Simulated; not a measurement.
Crystal: RbAu.

```
Au Rb
1.0
     4.09800    0.00000    0.00000
     0.00000    4.09800    0.00000
     0.00000    0.00000    4.09800
Au Rb
1 1
Direct
  0.00000 0.00000 0.00000
  0.50000 0.50000 0.50000
```

* Program: an electronic-structure code
* Task: relaxation of cell and atoms
* Functional: PBEsol
* Potentials or basis: all-electron LAPW, scalar-relativistic
* Basis error allowed: 0.001 eV/atom
* k mesh: 7 × 7 × 7
* Occupations: fermi-dirac, width 0.05 eV
* Spin: no spin polarisation

At the start: volume 34.41 Å³/atom.

Question: Where does the relaxation end?

Answer: Over 5 steps the energy falls by 4.9 meV/atom and the volume is 32.54 Å³/atom (-5.4 %); space group Pm-3m (No. 221, to 0.05 Å).

Step by step:
```
step  energy change (eV)  largest force (eV/Å)  volume (Å³)
   1              0.0000                0.0000        68.82
   2             -0.0057                0.0000        67.44
   3             -0.0098                0.0000        64.76
   4             -0.0099                0.0000        65.08
   5             -0.0099                0.0000        65.08
```

Final structure:
```cif
data_structure
_symmetry_space_group_name_H-M 'P 1'
_symmetry_Int_Tables_number 1
_cell_length_a 4.0223
_cell_length_b 4.0223
_cell_length_c 4.0223
_cell_angle_alpha 90.000
_cell_angle_beta 90.000
_cell_angle_gamma 90.000
_cell_volume 65.08
loop_
_atom_site_label
_atom_site_type_symbol
_atom_site_fract_x
_atom_site_fract_y
_atom_site_fract_z
_atom_site_occupancy
Au1 Au 0.00000 0.00000 0.00000 1
Rb1 Rb 0.50000 0.50000 0.50000 1
```

Run time: the PBEsol cell relaxation behind this (2 atoms in its input) took 32 s of wall time on one thread of Arm Neoverse N1, with a peak memory of 0.28 GiB. The command was `dft run input.yaml --threads 1 --pin off --max-ram 3072MiB --backend cpu --events-out ev --progress --plain --runs-dir out`. The host was shared, so the time is rough. The program was a development build.
